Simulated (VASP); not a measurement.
# V: equation of state with PBEsol

Crystal: V.

```xyz
1
Lattice="-1.5144 1.5144 1.5144 1.5144 -1.5144 1.5144 1.5144 1.5144 -1.5144" Properties=species:S:1:pos:R:3 pbc="T T T"
V     0.0000    0.0000    0.0000
```

```json
{"Program": "VASP 6.6.1", "Task": "equation of state", "Functional": "PBEsol", "Potentials or basis": "VASP PAW PBE potentials, release 64 (V_sv)", "Cutoff": "520 eV", "k mesh": "12 × 12 × 12", "Occupations": "fermi-dirac, width 0.05 eV", "Spin": "collinear spin, ferromagnetic start", "Starting moments": "[2.0] μB", "Ladder": "free", "Further INCAR settings": "ALGO = Normal; EDIFF = 1e-07; NBANDS = 16"}
```

| Item | Value |
| --- | --- |
| Equilibrium volume | 12.96 Å³/atom (rough: see the caveat) |
| Bulk modulus | 194 GPa (rough) |

Energy against volume, from the lowest point:
```
volume (Å³/atom)  energy (meV/atom)
          13.058               0.00
          13.336               5.84
          13.613              17.94
          13.891              35.73
          14.169              58.70
          14.447              86.31
          14.725             118.12
```

All runs of the series together: 110 s on 1 thread of Intel(R) Xeon(R) 6975P-C (Granite Rapids), with other jobs on the host.

Caveat: the minimum lies near or beyond the end of the volumes run; the PAW data sets were made with another functional, which shifts forces and pressure a little.
